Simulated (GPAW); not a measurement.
Set up this calculation in GPAW 26.7.0, as an ASE script.

- Task: single point
- Functional: PBE
- Potentials or basis: GPAW PAW data sets (gpaw-data 1.2.1)
- Cutoff: 500 eV
- Basis: pw
- k mesh: 2 × 6 × 5
- Occupations: fermi-dirac, width 0.05 eV
- Spin: no spin polarisation
- Maxiter: 120
- Convergence: default

Crystal: GeSe.

```
CELL_PARAMETERS angstrom
10.79000 0.00000 0.00000
0.00000 3.82000 0.00000
0.00000 0.00000 4.38000
ATOMIC_POSITIONS crystal
Se 0.14800 0.25000 0.50300
Se 0.35200 0.75000 0.00300
Se 0.85200 0.75000 0.49700
Se 0.64800 0.25000 0.99700
Ge 0.87900 0.25000 0.10600
Ge 0.62100 0.75000 0.60600
Ge 0.12100 0.75000 0.89400
Ge 0.37900 0.25000 0.39400
```

The input as run:

run.py

```python
from ase.dft.bandgap import bandgap
from ase.io import write
from ase.spacegroup import crystal
from ase.units import GPa
from gpaw import GPAW, PW

# Se 4c
# Ge 4c
atoms = crystal(['Se', 'Ge'],
                basis=[[0.148, 0.25, 0.503],
                       [0.879, 0.25, 0.106]],
                spacegroup=62, setting=1,  # Pnma
                cellpar=[10.79, 3.82, 4.38, 90.0, 90.0, 90.0],
                primitive_cell=True)

calc = GPAW(mode=PW(500),
            xc='PBE',
            kpts={'size': (2, 6, 5), 'gamma': True},
            occupations={'name': 'fermi-dirac', 'width': 0.05},
            nbands=37,
            maxiter=120,
            txt='gpaw.txt')
atoms.calc = calc
energy = atoms.get_potential_energy()
forces = atoms.get_forces()
stress = atoms.get_stress()
calc.write('gs.gpw')
write('result.traj', atoms)
print(f'Energy: {energy:.6f} eV')
print('Forces (eV/A):')
print(forces.round(4))
print('Stress (GPa):', (stress / GPa).round(3))
print('Fermi level:', round(calc.get_fermi_level(), 4), 'eV')
print(f'Gap: {bandgap(calc)[0]:.4f} eV, direct: {bandgap(calc, direct=True)[0]:.4f} eV')
```

Potentials or basis: GPAW PAW data sets (gpaw-data 1.2.1), pw.

Command:

```sh
$ OMP_NUM_THREADS=1 python run.py
```

Results of the run:

```
Pressure               : 3.2 GPa
Largest force          : 0.236 eV/Å
Band gap on the k mesh : 0.72 eV, direct
```

Caveat: the cutoff is short for stress and forces, so pressures can be off by a GPa or more; an odd mesh through Γ misses points on the zone boundary, where band edges often lie.

It took 96 s on 1 thread of Arm Neoverse V1 (shared host), peak memory 0.3 GiB.
